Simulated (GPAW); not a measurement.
# HfTe2 (P-3m1) in GPAW: single point with PBE+U

Aim: the single point of HfTe2 with PBE+U.

All numbers are computed with GPAW 26.7.0; they aren't measurements. Logs are shortened: lines on timing, memory, paths and dates and some standing lists are left out, and cuts for length are marked. The log counts tension as positive stress, the text compression.

### 1 The structure

The structure is trigonal, space group P-3m1 (No. 164). The conventional cell has a = 3.992 Å, b = 3.992 Å, c = 7.032 Å, α = 90.00°, β = 90.00°, γ = 120.00°. Hf (site symmetry -3m) has 6 Te at 2.89 Å as nearest neighbours. Around Te (site symmetry 3m) lie 3 Hf at 2.89 Å.

The cell is a database's computed one.

### 2 Single point, PBE+U

The input, run.py:

```python
from ase.dft.bandgap import bandgap
from ase.io import read, write
from ase.units import GPa
from gpaw import GPAW, PW

atoms = read('POSCAR')

calc = GPAW(mode=PW(500),
            xc='PBE',
            kpts={'size': (6, 6, 3), 'gamma': True},
            occupations={'name': 'fermi-dirac', 'width': 0.05},
            setups={'Hf': ':d,3.0'},
            nbands=24,
            convergence={'density': 1e-05, 'energy': 1e-05},
            maxiter=80,
            txt='gpaw.txt')
atoms.calc = calc
energy = atoms.get_potential_energy()
forces = atoms.get_forces()
stress = atoms.get_stress()
calc.write('gs.gpw')
write('result.traj', atoms)
print(f'Energy: {energy:.6f} eV')
print('Forces (eV/A):')
print(forces.round(4))
print('Stress (GPa):', (stress / GPa).round(3))
print('Fermi level:', round(calc.get_fermi_level(), 4), 'eV')
print(f'Gap: {bandgap(calc)[0]:.4f} eV, direct: {bandgap(calc, direct=True)[0]:.4f} eV')
```

The input, POSCAR:

```
HfTe2
1.0
    3.9924001523      0.0000000000      0.0000000000
   -1.9962000762      3.4575199540      0.0000000000
    0.0000000000      0.0000000000      7.0323627100
Hf Te
1 2
Direct
    0.0000000000      0.0000000000      0.0000000000
    0.6666666667      0.3333333333      0.7526993500
    0.3333333333      0.6666666667      0.2473006500
```

Potentials or basis: GPAW PAW data sets (gpaw-data 1.2.1), pw.

Launch:

```bash
$ OMP_NUM_THREADS=1 python run.py
```

gpaw.txt:

```text
__  _  _
 | _ |_)|_||  |
 |__||  | ||/\| - 26.7.0

Input parameters:
  mode=PW(ecut=500.0),
  convergence={'density': 1e-05, 'energy': 1e-05},
  kpts=MonkhorstPack(size=(6, 6, 3), gamma=True),
  maxiter=80,
  nbands=24,
  occupations=Occupations(name='fermi-dirac', width=0.05),
  setups={'Hf': ':d,3.0'},
  xc=XC(name='PBE')

Diagonalizing LCAO Hamiltonian
Converting LCAO to pw mode

             Te

         Te

       Hf

Atoms  # Å, Bohr magnetons
|   | symbol |         x |        y |        z |    initial magnetic moments |
|---|--------|-----------|----------|----------|-----------------------------|
| 0 |     Hf |  0.000000 | 0.000000 | 0.000000 | ( 0.0000,  0.0000,  0.0000) |
| 1 |     Te |  1.996200 | 1.152507 | 5.293255 | ( 0.0000,  0.0000,  0.0000) |
| 2 |     Te | -0.000000 | 2.305013 | 1.739108 | ( 0.0000,  0.0000,  0.0000) |

Unit cell  # Å
| periodic |         x |        y |        z |  lengths |     angles |
|----------|-----------|----------|----------|----------|------------|
|      yes |  3.992400 | 0.000000 | 0.000000 | 3.992400 |  90.000000 |
|      yes | -1.996200 | 3.457520 | 0.000000 | 3.992400 |  90.000000 |
|      yes |  0.000000 | 0.000000 | 7.032363 | 7.032363 | 120.000000 |

Number of symmetries: 12
Symmetry operations  # r_c * U_cc + t_c -> r_c
|    | kind |            matrix            |
|----|------|------------------------------|
|  0 |  σ   |  1, 1, 0,  0,-1, 0,  0, 0, 1 |
|  1 |  S6  |  1, 1, 0, -1, 0, 0,  0, 0,-1 |
|  2 |  E   |  1, 0, 0,  0, 1, 0,  0, 0, 1 |
|  3 |  C2  |  1, 0, 0, -1,-1, 0,  0, 0,-1 |
|  4 |  C2  |  0, 1, 0,  1, 0, 0,  0, 0,-1 |
|  5 |  C3  |  0, 1, 0, -1,-1, 0,  0, 0, 1 |
|  6 |  S6  |  0,-1, 0,  1, 1, 0,  0, 0,-1 |
|  7 |  σ   |  0,-1, 0, -1, 0, 0,  0, 0, 1 |
|  8 |  σ   | -1, 0, 0,  1, 1, 0,  0, 0, 1 |
|  9 |  i   | -1, 0, 0,  0,-1, 0,  0, 0,-1 |
| 10 |  C3  | -1,-1, 0,  1, 0, 0,  0, 0, 1 |
| 11 |  C2  | -1,-1, 0,  0, 1, 0,  0, 0,-1 |

BZ-sampling:
  Number of BZ points: 108
  Number of IBZ points: 17

  Monkhorst-Pack size: [6, 6, 3]
  Monkhorst-Pack shift: [0.08333333333333333, 0.08333333333333333, 0.0]

K-points  # in reciprocal-cell coordinates
|     |                                coordinates |     weight |
|-----|--------------------------------------------|------------|
|   0 | (  0.00000000,   0.00000000,   0.00000000) | 0.00925926 |
|   1 | (  0.00000000,   0.00000000,   0.33333333) | 0.01851852 |
|   2 | (  0.16666667,   0.00000000,  -0.33333333) | 0.05555556 |
|   3 | (  0.16666667,   0.00000000,   0.00000000) | 0.05555556 |
|   4 | (  0.16666667,   0.00000000,   0.33333333) | 0.05555556 |
|   5 | (  0.33333333,  -0.16666667,   0.00000000) | 0.05555556 |
|   6 | (  0.33333333,  -0.16666667,   0.33333333) | 0.11111111 |
|   7 | (  0.33333333,   0.00000000,  -0.33333333) | 0.05555556 |
|   8 | (  0.33333333,   0.00000000,   0.00000000) | 0.05555556 |
|   9 | (  0.33333333,   0.00000000,   0.33333333) | 0.05555556 |
| ... |                                            |            |
|  16 | (  0.50000000,   0.50000000,   0.33333333) | 0.05555556 |

Plane wave coefficients: 2480
Cutoff: 500.0 eV

Spin-components: 1 (collinear spins)
Bands:           24
Projectors:      16
Spin-degeneracy: 2
Datatype:        complex128

Density:
  Valence electrons: 24.0
  Components: 1
  Grid points: [21 21 40]
  Charge: 0.0  # |e|

Potential:
  Grid points: [21 21 40]

species:
  Hf:
    name:    Hafnium
    Z:       72.0
    valence: 12
    core:    60
    charge:  0.0  # [|e|]
    Hubbard: {U: 3.0,  # eV
              l: 2,
              scale: True}
    compensation charges:
      type: gauss
      rc: 0.41  # [Å]
      lmax: 2
    cutoffs:
      filter: 2.36  # [Å]
      core: 4.02  # [Å]
    projectors
    | kind |    occ | energy [eV] | rcut [Å] |
    |------|--------|-------------|----------|
    |   5s |  2.000 |     -66.831 |    1.397 |
    |   6s |  2.000 |      -5.097 |    1.397 |
    |   5p |  6.000 |     -35.599 |    1.307 |
    |   6p |  0.000 |      -1.401 |    1.307 |
    |   5d |  2.000 |      -2.699 |    1.334 |
    |    d |        |      24.513 |    1.334 |

    Using partial waves for Hf as LCAO basis

  Te:
    name:    Tellurium
    Z:       52.0
    valence: 6
    core:    46
    charge:  0.0  # [|e|]
    compensation charges:
      type: gauss
      rc: 0.36  # [Å]
      lmax: 2
    cutoffs:
      filter: 2.09  # [Å]
      core: 3.17  # [Å]
    projectors
    | kind |    occ | energy [eV] | rcut [Å] |
    |------|--------|-------------|----------|
    |   5s |  2.000 |     -15.089 |    1.180 |
    |   5p |  4.000 |      -5.955 |    1.196 |
    |    s |        |      12.123 |    1.180 |
    |    p |        |      21.256 |    1.196 |
    |    d |        |       0.000 |    1.238 |

    Using partial waves for Te as LCAO basis

Reference energy: -779467.482143  # eV

eigensolver:
  PPCG
  Converge bands: occupied
  niter=2

density mixing:
  MSR1-Mixer
  Pratt-step length: 0.05
  Maximum mixing coefficient: 0.75
  Old densities: 10
  SVD Regularization: 0.005
  Good broyden scale: 1.0
  Trust region scale: 1.0
  Backstep threshold: 4.0
  History deletion threshold: 6.0
  Fourier metric: weight=20.0, sigma=0.015

occupation numbers:
  Fermi-Dirac:
    width: 0.0500  # eV

poisson solver:
  ecut: 4000.0  # eV

xc functional:
  name: PBE with 2 nearest neighbor stencil

convergence criteria:
- Maximum integral of absolute [dens]ity change: 1e-05 electrons / valence electron
- Maximum [total energy] change in last 3 cyles: 1e-05 eV / valence electron
- Maximum integral of absolute [eigenst]ate change: 4e-08 eV^2 / valence electron
maximum number of iterations: 80

SCF iterations
|iter     | |      energy | eigst |  dens |
|---------|-|-------------|-------|-------|
|iter:   1| |  -14.710245 | -0.27 |       |
|iter:   2| |  -14.543958 | -2.21 | -1.05 |
|iter:   3| |  -14.146936 | -1.53 | -1.09 |
|iter:   4| |  -14.189000 | -2.74 | -1.57 |
|iter:   5| |  -14.214001 | -3.48 | -1.89 |
|iter:   6| |  -14.209974 | -3.99 | -2.12 |
|iter:   7| |  -14.210652 | -5.02 | -2.86 |
|iter:   8| |  -14.210783 | -5.86 | -3.33 |
|iter:   9| |  -14.210794c| -7.05 | -4.03 |
|iter:  10| |  -14.210798c| -8.24c| -4.62 |
|iter:  11| |  -14.210798c| -8.87c| -5.24c|

Converged in 11 steps
Energy contributions relative to reference atoms: (reference = -779467.482143)

Energy contributions:
  Kinetic:          27.985373
  Coulomb:         -29.208497
  Zero:             -0.065015
  External:          0.000000
  Xc:              -12.920227
  Entropy:          -0.004864
  Spinorbit:         0.000000
  ----------------------------
  Free energy:     -14.213230
  Extrapolated:    -14.210798

dipole moment: (-7.269069, -12.590396, -25.608018)  # |e|*Ang

Fermi level: 6.196
Eigenvalues  # (at kpt = [0.000, 0.000, 0.000])
| band index |      eig [eV] | occ [0-2] |
|------------|---------------|-----------|
|          0 |       -57.933 |     2.000 |
|        ... |               |           |
|          4 |        -6.207 |     2.000 |
|          5 |        -4.881 |     2.000 |
|          6 |         0.929 |     2.000 |
|          7 |         3.707 |     2.000 |
|          8 |         3.707 |     2.000 |
|          9 |         5.638 |     2.000 |
[... 8 lines left out ...]
|         18 |        10.144 |     0.000 |
|         19 |        13.030 |     0.000 |
|        ... |               |           |
|         23 |        16.673 |     0.000 |

Gap: 0.137 eV
Transition (v -> c):
  (s=0, k=0, n=11, [0.00, 0.00, 0.00]) -> (s=0, k=16, n=12, [0.50, 0.50, 0.33])
Direct/indirect transitions are different
Direct gap: 1.170 eV
Transition at: (s=0, k=0, n=11, [0.00, 0.00, 0.00])

Forces  # eV/Ang
|        x |        y |        z |
|----------|----------|----------|
|  0.00000 |  0.00000 |  0.00000 |  # Hf   0
|  0.00000 | -0.00000 | -0.46878 |  # Te   1
| -0.00000 |  0.00000 |  0.46878 |  # Te   2

Stress tensor  # eV/Ang^3
|         x |         y |         z |
|-----------|-----------|-----------|
| -0.021480 | -0.000000 |  0.000000 |
| -0.000000 | -0.021480 | -0.000000 |
|  0.000000 |  0.000000 | -0.019567 |

# Writing to gs.gpw (mode='')
```

It took 24 s on 1 thread of Arm Neoverse V1, shared host; peak memory 0.17 GiB.

What came out:

* Free energy: -14.2132 eV
* Pressure: 3.3 GPa
* Largest force: 0.469 eV/Å
* Band gap on the k mesh: 0.14 eV, indirect (least direct gap 1.17 eV)

Forces in eV/Å, atoms in the order of the input:
```
Hf   0.000  0.000  0.000
Te   0.000  0.000 -0.469
Te   0.000  0.000  0.469
```

Levels at points of the mesh, in eV from the valence-band top:
| k point | band 10 | band 11 | band 12 | band 13 | band 14 | band 15 |
| --- | --- | --- | --- | --- | --- | --- |
| (0.00, 0.00, 0.00) | -0.52 | 0.00 | 0.00 | 1.17 | 1.18 | 1.18 |
| (0.50, 0.50, 0.00) | -2.65 | -2.47 | -1.62 | 0.22 | 2.40 | 2.82 |

Caveat: the cutoff is short for stress and forces, so pressures can be off by a GPa or more; spin-orbit coupling is left out, which moves the levels of the heavy elements; an odd mesh through Γ misses points on the zone boundary, where band edges often lie; this functional lacks dispersion, which binds the layers, so the pressure and a relaxed spacing across them are unreliable; the U is typed as a test and isn't derived for this compound.
